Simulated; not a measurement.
# ZnSnO3: from supercell energies to defect levels (Sr on the Sn site)

The calculation used DFT PBE, scalar-relativistic, plane waves, PAW. (420 eV cutoff, 2×2×2 k-mesh, shifted by half a step, Gaussian smearing of 0.01 eV, collinear spin in charge -1 alone)

Host crystal, relaxed:

```yaml
crystal:
  lattice:
    - [2.68581, 1.55065, 4.75938]
    - [-2.68581, 1.55065, 4.75938]
    - [0.00000, -3.10131, 4.75938]
  atoms:
    - { symbol: Zn, position: [0.36636, 0.36636, 0.36636] }
    - { symbol: Zn, position: [0.63364, 0.63364, 0.63364] }
    - { symbol: Sn, position: [0.15017, 0.15017, 0.15017] }
    - { symbol: Sn, position: [0.84983, 0.84983, 0.84983] }
    - { symbol: O, position: [0.05055, 0.44547, 0.75978] }
    - { symbol: O, position: [0.75978, 0.05055, 0.44547] }
    - { symbol: O, position: [0.44547, 0.75978, 0.05055] }
    - { symbol: O, position: [0.94945, 0.55453, 0.24022] }
    - { symbol: O, position: [0.55453, 0.24022, 0.94945] }
    - { symbol: O, position: [0.24022, 0.94945, 0.55453] }
```

The Sr on the Sn site was set at (0.150, 0.150, 0.150) of the host cell, in a supercell of 40 sites (476 Å³), relaxed at fixed cell in each charge q, from a start with the atoms near it displaced at random. In charges 0, -1 some atom moved by up to 0.6 Å, so the relaxed defect can differ in kind from the start: near the site, 3 O at 2.07 Å, 3 O at 2.14 Å became 3 O at 2.31 Å, 3 O at 2.60 Å (charge 0); 3 O at 2.31 Å, 3 O at 2.57 Å (charge -1). The host's Kohn–Sham gap is 1.32 eV and its static dielectric constant 16.6 (mean). For each charge: the supercell's free energy over the neutral one with q electrons exchanged at the valence band top, F(q) − F(0) + qE_v; the image-charge term; and the term that aligns the potential far from the defect with the host's.

```json
{"q": "0", "F(q) − F(0) + qE_v (eV)": "0.000", "image charge (eV)": "0.000", "alignment (eV)": "0.000"}
{"q": "-1", "F(q) − F(0) + qE_v (eV)": "0.194", "image charge (eV)": "0.163", "alignment (eV)": "0.023"}
{"q": "-2", "F(q) − F(0) + qE_v (eV)": "0.617", "image charge (eV)": "0.651", "alignment (eV)": "-0.049"}
```

Problem. Add the terms and find the levels between neighbouring charges, ε(q/q′) = [A(q′) − A(q)]/(q − q′), with and without the two corrections.

Solution. A(q): 0.000 eV for 0, 0.380 eV for -1, 1.220 eV for -2.
```csv
level,corrected (eV over E_v),uncorrected (eV)
(0/-1),0.38,0.19
(-1/-2),0.84,0.42
```

As a check, a point charge in a simple cubic cell of this volume has q²αe²/(2εL) = 0.158 q² eV (e² = 14.40 eV Å, α = 2.837, L = 7.81 Å); the shape of the real cell and the anisotropy of ε can change it somewhat. The term grows as q², so it pushes donor levels down and acceptor levels up. The program doubts the alignment for q = -1, -2, so levels beside it are uncertain by about that term.

Problem. Which of these charges is lowest with the Fermi level at the valence band top, at mid-gap and at the conduction band bottom?

Solution. The line A(q) + qE_F that lies lowest gives the charge: 0 at E_F = 0.00 eV, -1 at E_F = 0.66 eV, -2 at E_F = 1.32 eV. Charges beyond those computed could lie lower near the band edges.

Problem. The neutral defect forms at 1.74 eV with atoms taken from and returned to the elements. What are the formation energies at those three Fermi levels, and what share of sites would hold the defect at 1200 K with E_F at mid-gap, if the host still stood at that temperature?

Solution. E_f = E_f(0) + A(q) + qE_F = 1.74, 1.45, 0.31 eV. In the dilute limit the share is exp(−E_f/k_BT) = exp(−1.454/0.1034) = 7.8×10⁻⁷, leaving out degeneracy and vibrational entropy. Both elements stand at their elemental potentials, a limit that the host or competing compounds often put out of reach. The small cell and the narrow Kohn–Sham gap leave errors of tenths of an eV or more, which change the share by orders of magnitude.

Timing: 8 of the runs behind this took 2.9 s to 2.8 min of wall time each (median 25 s), on 1 to 4 threads of Intel Xeon 6975P-C (Granite Rapids) or Intel Xeon Platinum 8488C (Sapphire Rapids), where recorded. For example: PBE single point, 3.1 s on 4 threads; PBE relaxation (3 runs), 61 s to 2.8 min each on 4 threads. Launch command of the longest: `dft run input.yaml --threads 4 --pin off --max-ram 10240MiB --backend cpu --events-out ev --progress --plain --runs-dir out`. This isn't a like-for-like benchmark. Some machines were shared with other jobs. The program was a development build.
